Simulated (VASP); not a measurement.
Write the native input for VASP 6.6.1 that does the following.

```
Task                   : single point
Functional             : PBE
Potentials or basis    : VASP PAW PBE potentials, release 64 (Sn_d_GW, P_GW)
Cutoff                 : 450 eV
k mesh                 : 6 × 6 × 6
Occupations            : gaussian, width 0.02 eV
Spin                   : no spin polarisation
Further INCAR settings : ALGO = Fast; EDIFF = 1e-06; NBANDS = 16
```

The structure of SnP lies in POSCAR:

```
SnP
1.0
   -1.9203422812      1.9203422812      3.0350411077
    1.9203422812     -1.9203422812      3.0350411077
    1.9203422812      1.9203422812     -3.0350411077
Sn P
1 1
Direct
    0.0006089000      0.0006089000      0.0000000000
    0.5713921000      0.5713921000      0.0000000000
```

The cell comes from a database or a generator and needn't be the stable form of this composition.

These files were run (other wordings do the same):

INCAR

```
SYSTEM = SnP
  PREC = Accurate
  ENCUT = 450
  EDIFF = 1E-6
  ISMEAR = 0
  SIGMA = 0.02
  LREAL = .False.
  LASPH = .True.
  NELM = 80
  ALGO = Fast
  ISIF = 2
  LWAVE = .False.
  LCHARG = .False.
  GGA = PE
  NBANDS = 16
```

KPOINTS

```
Automatic mesh
0
Gamma
  6 6 6
  0 0 0
```

Potentials or basis: VASP PAW PBE potentials, release 64 (Sn_d_GW, P_GW).

Command:

```bash
$ cat potpaw_PBE.64/Sn_d_GW/POTCAR potpaw_PBE.64/P_GW/POTCAR > POTCAR
$ mpirun -np 1 vasp_std > vasp.out
```

It gave:

```json
{
 "Pressure": "1.3 GPa",
 "Largest force": "0.158 eV/Å",
 "Band gap on the k mesh": "none (metal or under the smearing width)"
}
```

Caveat: the k mesh is coarse (spacing up to 0.39 Å⁻¹), so the values aren't converged.

It took 29 s on 1 thread of Intel(R) Xeon(R) Platinum 8559C (Emerald Rapids), on a shared host, peak memory 0.17 GiB.
